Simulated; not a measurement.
## Property card for NiO2

Theory: DFT PBE+D3(BJ), scalar-relativistic, plane waves, PAW.

Settings: cutoff 420 eV, Γ-centred mesh 12×12×6 on the computed 3-atom cell, Gaussian smearing of 0.02 eV; no spin polarisation.

The structure is relaxed at this level of theory with its symmetry kept. Whether it is the stable form of this composition wasn't checked.

```yaml
crystal:
  lattice:
    - [2.81387, 0.00000, 0.00000]
    - [-1.40694, 2.43689, 0.00000]
    - [0.00000, 0.00000, 4.43202]
  atoms:
    - { symbol: Ni, position: [0.00000, 0.00000, 0.50000] }
    - { symbol: O, position: [0.66667, 0.33333, 0.71246] }
    - { symbol: O, position: [0.33333, 0.66667, 0.28754] }
```

| Quantity | Value |
| --- | --- |
| Space group | P-3m1 (No. 164) |
| Volume per atom | 10.13 Å³ |
| Kohn–Sham band gap | 0.84 eV, indirect from (-0.125, 0.135, 0.458) to (0.000, 0.284, -0.305) |
| Löwdin character of the top 1 eV of the valence band | O 2p 51 %, Ni 3d 48 % |
| Löwdin character of the lowest 1 eV of the conduction band | O 2p 54 %, Ni 3d 43 % |
| Electron masses at the edge by Cartesian direction of the standard setting (m_e; degenerate bands sorted by energy; no spin-orbit coupling) | x: 1.3; y: 0.55; z: 1.1 |
| Hole masses at the edge by Cartesian direction of the standard setting (m_e; degenerate bands sorted by energy; no spin-orbit coupling) | x: 2.0; y: 4.3; z: 6.6 |
| Electronic dielectric constant xx, yy, zz of the standard setting (independent particles) | 17.4, 17.4, 9.3 |
| Bader charges (e) | Ni (1 in the cell) 1.43, O (2 in the cell) -0.72 |

A ferromagnetic start lost its moments in a first run, so spin was left out; other magnetic orders weren't tried.

Run times: 12 of the runs behind this (inputs of 3 atoms) took 1.7 to 86 s of wall time each (median 12 s), on one thread of Intel Xeon 6975P-C (Granite Rapids) or Intel Xeon at 2.5 GHz (Skylake/Cascade Lake). Among them: PBE+D3(BJ) fixed-volume relaxation (7 runs), 12 to 13 s each; PBE+D3(BJ) single point, 67 s; PBE+D3(BJ) cell relaxation, 86 s. This isn't a like-for-like benchmark. The hosts were shared, and the program was a development build.
